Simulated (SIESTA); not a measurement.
## HfS2 under changes of volume

One of the cells (23.157 Å³/atom); the others are scaled copies at fixed shape and fractional positions:

```
CELL_PARAMETERS angstrom
3.63966 0.00000 0.00000
-1.81983 3.15204 0.00000
0.00000 0.00000 6.05556
ATOMIC_POSITIONS crystal
Hf 0.00000 0.00000 0.00000
S 0.33333 0.66667 0.23605
S 0.66667 0.33333 0.76395
```

The cell is a database's computed one.

* Program: SIESTA 5.4.2
* Functional: LDA
* Potentials or basis: PseudoDojo 0.4 standard (LDA files)
* Basis: DZP (energy shift 0.003 Ry; two zetas on semicore shells)
* Grid cutoff: 800 Ry
* Energy shift: 0.003 Ry
* k mesh: 8 × 8 × 5
* Occupations: fermi-dirac, width 0.05 eV
* Spin: no spin polarisation

| volume (Å³/atom) | energy over the lowest point (meV/atom) | pressure (GPa) | gap on the mesh (eV) | largest force (eV/Å) |
| --- | --- | --- | --- | --- |
| 21.768 | 3.99 | 2.6 | 0.85 | 0.786 |
| 22.231 | 0.00 | 0.2 | 0.89 | 0.483 |
| 22.694 | 2.37 | -1.8 | 0.91 | 0.203 |
| 23.157 | 10.44 | -3.7 | 0.94 | 0.057 |
| 23.620 | 23.63 | -5.4 | 0.96 | 0.298 |
| 24.084 | ? | ? | ? | ? |
| 24.547 | 63.31 | -8.2 | 0.99 | 0.729 |

Question: What does the run at 24.084 Å³/atom give?

Answer: Energy over the lowest point 41.42 meV/atom; pressure -6.9 GPa; gap on the mesh 0.97 eV; largest force 0.521 eV/Å.

Worked out: A Birch-Murnaghan fit of order 3 (a polynomial in V^(-2/3)) to the other rows has its minimum at 22.28 Å³/atom with B0 = V·E''(V) = 105 GPa and B' = 4.3 at fixed shape and positions, which overstates the stiffness. It gives 41.43 meV/atom at 24.084 Å³/atom, against the run's 41.42, and -dE/dV = -6.9 GPa, against -6.9. A parabola through the other rows of the gap, of slope 0.783 eV per unit of ln V there, gives 0.98 eV, against the run's 0.97.

Energies are extrapolated to zero smearing.

Caveats: short orbitals over semicore shells can move pressures by several GPa; spin-orbit coupling is left out, which moves the levels of the heavy elements; an odd mesh through Γ misses points on the zone boundary, where band edges often lie; the basis of atomic orbitals isn't converged, which shifts pressures, moduli and gaps.

Time and hardware: 7 timed runs behind this (LDA single point; inputs of 3 atoms) took 42 to 48 s of wall time each (median 46 s), on one thread of Intel Xeon Platinum 8488C (Sapphire Rapids). Launch command of the longest: `siesta < HfS2.fdf > HfS2.out 2>&1`. The hosts were shared, so the times are rough.
